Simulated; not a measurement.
# AgI: one input, then a changed one

The cell is COD entry 9008829, as deposited and not checked against the literature; nothing was relaxed. It differs from other determinations.

First run: DFT, PBEsol, all-electron LAPW, scalar-relativistic.

Command: `dft run input.yaml --threads 1 --pin off --max-ram 2048MiB --backend cpu --events-out ev --progress --plain --runs-dir out` The run took 29 s on 1 thread of Arm Neoverse V1, on a shared host, peak memory 0.31 GiB.

```yaml
crystal:
  lattice:
    - [0.0, 3.2365, 3.2365]
    - [3.2365, 0.0, 3.2365]
    - [3.2365, 3.2365, 0.0]
  atoms:
    - { symbol: Ag, position: [0.0, 0.0, 0.0] }
    - { symbol: I, position: [0.75, 0.75, 0.75] }
kpoints:
  mp_grid: { grid: [7, 7, 7] }
  band_path:
    path:
      - [0.0, 0.0, 0.0]
      - [-0.5, -0.5, 0.0]
      - [-0.375, -0.375, 0.25]
      - [-0.375, 0.0, 0.375]
      - [0.0, 0.0, 0.0]
      - [0.0, 0.0, 0.5]
      - [-0.5, -0.25, 0.25]
      - [-0.5, -0.5, 0.0]
    npoints: 5
scf:
  occupations: { method: fermi_dirac, width: 0.01 }
hamiltonian:
  xc: pbesol
  pseudopotentials: { kind: all_electron, lapw: { basis_error: 0.0005 } }
output:
  forces: true
  stress: true
  eigenvalues: true
```

Result: converged; pressure -0.34 GPa; gap on the k mesh 1.20 eV (the mesh can miss the band edges); 7 SCF iterations.

No spin–orbit coupling, which matters for the heavy atoms here.

The input is then changed:

```diff
@@ -21,8 +21,9 @@
     npoints: 5
 scf:
-  occupations: { method: fermi_dirac, width: 0.01 }
+  occupations: { method: fermi_dirac, width: 0.3 }
 hamiltonian:
   xc: pbesol
   pseudopotentials: { kind: all_electron, lapw: { basis_error: 0.0005 } }
+  dispersion: d3bj
 output:
   forces: true
```

Question: What does the second run give?

Answer: It converged; pressure -1.84 GPa; gap on the k mesh 1.20 eV (the mesh can miss the band edges); 7 SCF iterations.
